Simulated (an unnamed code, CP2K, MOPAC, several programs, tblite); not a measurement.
Energy against volume for K2PtCl4 (started from an entry of an open crystallographic database), at fixed shape and fractional coordinates, computed by several methods (PBE and r2SCAN, where shown, with plane waves in the unnamed code); the cell shown is that of r2SCAN. With free coordinates or axes held, a curve is too stiff, and on another method's shape its minimum isn't the method's own volume. The symmetry is P4/mmm (No. 123, tetragonal); a = 7.028 Å, c = 4.134 Å in the conventional setting, 29.17 Å³ an atom. K is surrounded by 8 Cl at 3.24 Å; Pt is surrounded by 4 Cl at 2.31 Å; Cl is surrounded by 1 Pt at 2.31 Å and 4 K at 3.24 Å. (Simulation; spin polarisation is off.) Energies count from each curve's lowest point; fits are third-order Birch-Murnaghan.

```xyz
7
Lattice="7.0277 0.0000 0.0000 0.0000 7.0277 0.0000 0.0000 0.0000 4.1343" Properties=species:S:1:pos:R:3 pbc="T T T"
K     0.0000    3.5138    2.0672
K     3.5138    0.0000    2.0672
Pt    0.0000    0.0000    0.0000
Cl    1.6369    1.6369    0.0000
Cl    5.3908    1.6369    0.0000
Cl    5.3908    5.3908    0.0000
Cl    1.6369    5.3908    0.0000
```

PBE/SZV (CP2K), on the shape of the cell shown:
```
V (Å³/atom)  E (meV/atom)
     25.669        314.32
     27.419        170.34
     29.170         78.92
     30.920         25.57
     32.670          0.00
```
The lowest point is an end point, so the minimum isn't bracketed.

light PBE (260 eV, its own mesh), on the shape of the cell shown:
```
V (Å³/atom)  E (meV/atom)
     26.836         49.79
     28.003         21.41
     29.170          0.00
     30.336          2.29
     31.503          8.54
     32.670          9.71
```
The points scatter about a smooth fit, as a low cutoff and a light mesh can make them, so no fit is quoted.

Q: PM7 (MOPAC), on the shape of the cell shown, as a cluster of 56 atoms at the zone centre, gives

| V (Å³/atom) | E (meV/atom) |
| --- | --- |
| 25.669 | 129.16 |
| 27.419 | 33.08 |
| 29.170 | 0.00 |
| 30.920 | 9.37 |
| 32.670 | 48.22 |

This method gives a far smaller gap than DFT in a full basis, or none.
What equilibrium volume and bulk modulus follow?

A: V₀ = 29.56 Å³ an atom and B₀ = 60 GPa.

GFN2-xTB (tblite), on the shape of the cell shown, as a cluster of 56 atoms at the zone centre:

| V (Å³/atom) | E (meV/atom) |
| --- | --- |
| 25.669 | 0.00 |
| 27.419 | 28.26 |
| 29.170 | 70.73 |
| 30.920 | 122.27 |
| 32.670 | 181.47 |

The lowest point is an end point, so the minimum isn't bracketed.

PBE, on the shape of its own relaxed cell:

| V (Å³/atom) | E (meV/atom) |
| --- | --- |
| 29.085 | 12.59 |
| 30.013 | 2.95 |
| 30.941 | 0.00 |
| 31.869 | 2.65 |
| 32.798 | 9.98 |

V₀ = 30.94 Å³ an atom and B₀ = 32 GPa.

Spin-orbit coupling is left out, which matters wherever the heavy atoms make up the band edges.

Wall-clock times, where recorded: PBE single point in the unnamed code (11 runs, 7 atoms), 0.81 to 5.3 s each on 2 threads. They ran on Arm Neoverse V2. The times give a sense of scale. The hosts were shared, and the unnamed code was a development build.
